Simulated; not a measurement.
Runs of the program on GdRh. It takes space group Pm-3m (No. 221, cubic). The conventional cell has a = 3.435 Å, b = 3.435 Å, c = 3.435 Å, α = 90.00°, β = 90.00°, γ = 90.00°. Gd (site symmetry m-3m) has 8 Rh at 2.97 Å as nearest neighbours. Rh (site symmetry m-3m) has 8 Gd at 2.97 Å as nearest neighbours.

```csv
spin,k mesh,gap on the mesh (eV),pressure (GPa),moment (μB)
off,8 × 8 × 8,none,-2.6,-
"collinear, random start",8 × 8 × 8,none,2.7,7.00
"collinear, ferromagnetic start",8 × 8 × 8,none,2.7,7.00
"collinear, antiferromagnetic start",8 × 8 × 8,none,2.7,7.00
"collinear, ferrimagnetic start",8 × 8 × 8,none,2.7,7.00
"non-collinear, random start",6 × 6 × 6,none,(a),6.89
```

Alike in all rows: task single point; level PBE; potentials or basis built-in PAW; cell as given; cutoff (eV) 420; smearing fermi-dirac 0.05 eV.

**Question.** Fill in the values left out.

**Answer.** (a) 2.5.

Caveats: without U or exact exchange the f levels are misplaced, which can close gaps and shift moments and volumes; spin-orbit coupling is left out, which moves the levels of the heavy elements (some runs); the starting moments weren't kept (some runs).

A k mesh can miss the band edges, and the runs leave out spin-orbit coupling on Gd, Rh.

A gap of «none» marks a metal or a gap under the smearing width.

Timing: 6 timed runs behind this (PBE single point; inputs of 2 atoms) took 1 to 28 s of wall time each (median 3.8 s), on 2 threads of Arm Neoverse V2. Launch command: `dft run input.yaml --threads 2 --pin off --max-ram 5632MiB --backend cpu --events-out ev --progress --plain --runs-dir out`. The hosts were shared, so the times are rough. The program was a development build.
